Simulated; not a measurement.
## Cutoff convergence: Nb3Pb

System: Nb3Pb (parent space group No. 223, strained and rattled), 8 atoms in the cell.

```
Nb Pb
1.0
     5.37341    0.03295   -0.03624
     0.03295    5.29482   -0.09243
    -0.03624   -0.09243    5.21939
Nb Pb
6 2
Cartesian
  2.4099 4.2393 5.0588
  3.9251 3.0231 2.4615
  5.1587 4.2350 4.9937
  3.7611 0.2267 2.5305
  1.0972 1.7176 1.2408
  1.0413 1.5983 3.8757
  1.1192 4.1986 2.5319
  3.7249 1.5305 5.0628
```

The calculation used a development build, PBE, plane waves, PAW datasets (generated hard set).

k-mesh 2×2×2 Γ-centred; Fermi–Dirac smearing of 0.15 eV; no spin polarisation; no spin–orbit coupling.

```
cutoff (eV)  E − E(top) (meV/atom)  pressure at fixed basis (GPa)  corrected pressure (GPa)  rms force change (meV/Å)
        500                    1.9                          10.30                     10.40                       0.5
        600                    0.4                          10.37                     10.39                       0.1
        700                    0.1                          10.38                     10.39                       0.0
        850                    0.0                          10.39                     10.39                       0.0
```

Against the 850 eV run, total energies lie within 1 meV/atom from 600 eV on. Forces lie within 20 meV/Å (rms) from 500 eV on. The pressure at a fixed basis moves by -0.09 GPa at 500 eV.

The k-mesh is coarse, so these values belong to this mesh and can lie far from the converged ones. Spin–orbit coupling is left out, which matters for 6p elements such as Tl, Pb and Bi.
